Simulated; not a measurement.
**Li8CeO6: a single-point run**

Aim: the field gradients at the nuclei of Li8CeO6, from a sound single-point run.

Computed with an electronic-structure code (DFT, PBE, plane-wave PAW, default files, scalar-relativistic, frozen cores, unless a step's input says otherwise).

## Step 1: The system as given

The structure is trigonal, space group R-3 (No. 148). The conventional cell has a = 5.567 Å, b = 5.567 Å, c = 16.035 Å, α = 90.00°, β = 90.00°, γ = 120.00°. Li (site symmetry 3) has 3 O at 2.10 Å as nearest neighbours. Li (site symmetry 1) is surrounded by 4 O at 1.88 to 2.02 Å. Ce (site symmetry -3) is surrounded by 6 O at 2.25 Å. O (site symmetry 1) has 5 Li at 1.88 to 2.10 Å and 1 Ce at 2.25 Å as nearest neighbours.

As a file:

```cif
data_structure
_symmetry_space_group_name_H-M 'R-3:H'
_symmetry_Int_Tables_number 148
_cell_length_a 5.5673
_cell_length_b 5.5673
_cell_length_c 16.0345
_cell_angle_alpha 90.000
_cell_angle_beta 90.000
_cell_angle_gamma 120.000
_cell_volume 430.40
loop_
_atom_site_label
_atom_site_type_symbol
_atom_site_symmetry_multiplicity
_atom_site_Wyckoff_symbol
_atom_site_fract_x
_atom_site_fract_y
_atom_site_fract_z
_atom_site_occupancy
Li1 Li 6 c 0.33333 0.66667 0.02154 1
Li2 Li 18 f 0.29465 0.98182 0.20916 1
Ce1 Ce 3 a 0.00000 0.00000 0.00000 1
O1 O 18 f 0.99443 0.64584 0.24750 1
```

## Step 2: Running it

Contents of input.yaml:

```yaml
crystal:
  lattice:
    - [2.7836363885, 1.6071332182, 5.3448449573]
    - [-2.7836363885, 1.6071332182, 5.3448449573]
    - [0.0, -3.2142664365, 5.3448449573]
  atoms:
    - { symbol: Li, position: [0.64512713, 0.64512713, 0.64512713] }
    - { symbol: Li, position: [0.77266247, 0.10367078, 0.49619275] }
    - { symbol: Li, position: [0.10367078, 0.49619275, 0.77266247] }
    - { symbol: Li, position: [0.49619275, 0.77266247, 0.10367078] }
    - { symbol: Li, position: [0.22733753, 0.89632922, 0.50380725] }
    - { symbol: Li, position: [0.89632922, 0.50380725, 0.22733753] }
    - { symbol: Li, position: [0.35487287, 0.35487287, 0.35487287] }
    - { symbol: Li, position: [0.50380725, 0.22733753, 0.89632922] }
    - { symbol: Ce, position: [0.0, 0.0, 0.0] }
    - { symbol: O, position: [0.3983355, 0.10108272, 0.75806869] }
    - { symbol: O, position: [0.24193131, 0.6016645, 0.89891728] }
    - { symbol: O, position: [0.6016645, 0.89891728, 0.24193131] }
    - { symbol: O, position: [0.10108272, 0.75806869, 0.3983355] }
    - { symbol: O, position: [0.75806869, 0.3983355, 0.10108272] }
    - { symbol: O, position: [0.89891728, 0.24193131, 0.6016645] }
kpoints:
  mp_grid: { grid: [4, 4, 4] }
scf:
  occupations: { method: methfessel_paxton, width: 1.0 }
  max_iter: 100
hamiltonian:
  xc: pbe
  pseudopotentials: { kind: paw, frozen_core: stored }
output:
  forces: true
  stress: true
  populations: true
  efg: { quadrupole_moments_barn: { Li: -0.0401, O: -0.02558 } }
```

On the command line:

```
> dft run input.yaml --threads 1 --pin off --max-ram 3072MiB --backend cpu --events-out ev --progress --plain --runs-dir out
```

**Question.** How will this run end, and is anything wrong with its input?

This run ends as converged, with warnings (gradients without spin orbit). Convergence says nothing about whether the input makes sense.

The suspect setting: scf.occupations.method is methfessel_paxton; scf.occupations.width is 1.0. A smearing this wide moves electrons out of filled levels into empty ones.

The test: set scf.occupations.method to fermi_dirac and scf.occupations.width to 0.02.

Time and hardware: of two timed runs behind this (inputs of 15 atoms), the shorter needed 6.4 s of wall time and the longer 8.9 s, on one thread of Intel Xeon Platinum 8488C (Sapphire Rapids). The hosts were shared, so the times are rough. The program was a development build.
